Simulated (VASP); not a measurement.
Here is a VASP 6.6.1 calculation.

INCAR

```
SYSTEM = Be2C
  ALGO = Normal
  DIPOL = 0.5 0.5 0.512
  EDIFF = 1E-7
  ENCUT = 520
  GGA = PE
  IDIPOL = 3
  ISIF = 2
  ISMEAR = 1
  LASPH = .TRUE.
  LCHARG = .FALSE.
  LDIPOL = .TRUE.
  LREAL = .FALSE.
  LWAVE = .FALSE.
  NBANDS = 22
  NELM = 100
  PREC = Accurate
  SIGMA = 0.1
```

Contents of KPOINTS:

```
k-points
0
G
  5 5 1
  0 0 0
```

The input POSCAR:

```
Be2C
1.0
    3.0617723625      0.0000000000      0.0000000000
    0.0000000000      3.0617723625      0.0000000000
    0.0000000000      0.0000000000     15.4125000000
Be C
6 3
Direct
    0.0000000000      0.5000000000      0.3946472019
    0.5000000000      0.0000000000      0.3946472019
    0.5000000000      0.0000000000      0.5351175994
    0.0000000000      0.5000000000      0.5351175994
    0.0000000000      0.5000000000      0.6755879968
    0.5000000000      0.0000000000      0.6755879968
    0.0000000000      0.0000000000      0.3244120032
    0.5000000000      0.5000000000      0.4648824006
    0.0000000000      0.0000000000      0.6053527981
```

Potentials or basis: VASP PAW PBE potentials, release 64 (Be, C).

The run is started by

```console
$ cat potpaw_PBE.64/Be/POTCAR potpaw_PBE.64/C/POTCAR > POTCAR
$ mpirun -np 1 vasp_std > vasp.out
```

(1) Estimate the largest force.

(2) Estimate the band gap on the k mesh.

Answers

(1) 2.094 eV/Å.

(2) none (metal or under the smearing width).

Caveat: the k mesh is coarse (spacing up to 0.41 Å⁻¹), so the values aren't converged.

The PBE single point behind this (9 atoms in its input) took 44 s of wall time on one MPI rank of AMD EPYC 7R13 (Zen 3). The host was shared with other jobs, which can slow a run.
